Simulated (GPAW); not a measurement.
A run of GPAW 26.7.0 is set up as follows.

The input run.py:

```python
from ase import Atoms
from ase.dft.bandgap import bandgap
from ase.io import write
from ase.units import GPa
from gpaw import GPAW, PW

atoms = Atoms(['Sn', 'Sn', 'Ti', 'Ti', 'Ti', 'Ti', 'Ti', 'Ti'],
              cell=[[2.86637827, -5.24854972, 0.0],
                    [2.86637827, 5.24854972, 0.0],
                    [0.0, 0.0, 4.74143888]],
              scaled_positions=[[0.33269993, 0.66730007, 0.75],
                                [0.66730007, 0.33269993, 0.25],
                                [0.68559583, 0.83201051, 0.25],
                                [0.83201051, 0.68559583, 0.75],
                                [0.31440417, 0.16798949, 0.75],
                                [0.16798949, 0.31440417, 0.25],
                                [0.82093245, 0.17906755, 0.75],
                                [0.17906755, 0.82093245, 0.25]],
              pbc=True)

calc = GPAW(mode=PW(600),
            xc='LDA',
            kpts={'size': (4, 4, 4), 'gamma': True},
            occupations={'name': 'fermi-dirac', 'width': 0.05},
            nbands=84,
            convergence={'density': 1e-05, 'energy': 1e-05},
            maxiter=150,
            txt='gpaw.txt')
atoms.calc = calc
energy = atoms.get_potential_energy()
forces = atoms.get_forces()
stress = atoms.get_stress()
calc.write('gs.gpw')
write('result.traj', atoms)
print(f'Energy: {energy:.6f} eV')
print('Forces (eV/A):')
print(forces.round(4))
print('Stress (GPa):', (stress / GPa).round(3))
print('Fermi level:', round(calc.get_fermi_level(), 4), 'eV')
print(f'Gap: {bandgap(calc)[0]:.4f} eV, direct: {bandgap(calc, direct=True)[0]:.4f} eV')

path = atoms.cell.bandpath('GXSRAZGYX1A1TY,ZT', npoints=80, eps=1e-4)
bs_calc = calc.fixed_density(kpts=path, symmetry='off', nbands=118,
                             convergence={'bands': 'CBM+6.0', 'eigenstates': 1e-6}, txt='bands.txt')
bs = bs_calc.band_structure()
bs.write('bs.json')
print(f'Gap on the path: {bandgap(bs_calc)[0]:.4f} eV')
```

Potentials or basis: the program's PAW data sets (release 1.2.1) made for this functional, pw.

Run with:

```sh
$ OMP_NUM_THREADS=1 python run.py
```

Task: What does it give for the largest force?

Result: 0.101 eV/Å.

Task: What does it give for the band gap along the path?

Result: None (metal or under the smearing width).

Levels at the corners of the path, in eV from the Fermi level:
```
point  band 46  band 47  band 48  band 49  band 50  band 51  band 52  band 53  band 54  band 55
    Γ    -1.17    -0.98    -0.95    -0.63    -0.41     0.11     0.31     0.44     0.80     0.94
    X    -0.68    -0.65    -0.29    -0.14     0.15     0.15     0.24     0.63     0.73     0.86
    S    -0.70    -0.67    -0.52    -0.36     0.14     0.29     0.60     0.65     0.87     0.88
    R    -0.58    -0.44    -0.44    -0.13    -0.13     0.03     0.03     0.46     0.46     1.21
    A    -0.73    -0.47    -0.47    -0.26    -0.26     0.37     0.37     0.53     0.53     0.81
    Z    -1.15    -0.92    -0.92    -0.42    -0.42    -0.16    -0.16     0.10     0.10     1.45
    Γ    -1.17    -0.98    -0.95    -0.63    -0.41     0.11     0.31     0.44     0.80     0.94
    Y    -0.78    -0.72    -0.65    -0.46     0.00     0.15     0.21     0.45     0.97     1.01
   X1    -0.68    -0.65    -0.29    -0.14     0.15     0.15     0.24     0.63     0.73     0.86
   A1    -0.73    -0.47    -0.47    -0.26    -0.26     0.37     0.37     0.53     0.53     0.81
    T    -0.62    -0.46    -0.46    -0.35    -0.35     0.21     0.21     0.45     0.45     1.31
    Y    -0.78    -0.72    -0.65    -0.46     0.00     0.15     0.21     0.45     0.97     1.01
    Z    -1.15    -0.92    -0.92    -0.42    -0.42    -0.16    -0.16     0.10     0.10     1.45
    T    -0.62    -0.46    -0.46    -0.35    -0.35     0.21     0.21     0.45     0.45     1.31
```

Caveat: spin-orbit coupling is left out, which moves the levels of the heavy elements.

Run time: the LDA band structure behind this (8 atoms in its input) needed 14 min of wall time on one thread of Arm Neoverse V2. The host was shared with other jobs.
